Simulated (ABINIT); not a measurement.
Crystal: ZrS.

```
Zr S
1.0
     0.00000    2.62500    2.62500
     2.62500    0.00000    2.62500
     2.62500    2.62500    0.00000
Zr S
1 1
Direct
  0.00000 0.00000 0.00000
  0.50000 0.50000 0.50000
```

Base run:

```yaml
Program: ABINIT 10.8.3 (patched build)
Functional: revPBE
Potentials_or_basis: JTH PAW PBE v2.0
Cutoff: 544 eV
k_mesh: 9 × 9 × 9
Occupations: fermi-dirac, width 0.05 eV
Spin: no spin polarisation
```

Its results: band gap on the k mesh none (metal or under the smearing width); pressure -0.2 GPa.

**Question.** The run is repeated on the same cell with these changes: functional from revPBE to BP86. What comes out?

**Answer.** Band gap on the k mesh none (metal or under the smearing width); pressure -0.8 GPa.

Caveats: the PAW data sets were made with another functional, which shifts forces and pressure a little.

Wall times with 2 atoms in the input: BP86 band structure, 34 s on one thread of AMD EPYC 9R14 (Zen 4); revPBE band structure, 37 s on one thread of Arm Neoverse V2. Each time covers all that its run computed. The hosts were shared, so the times are rough.
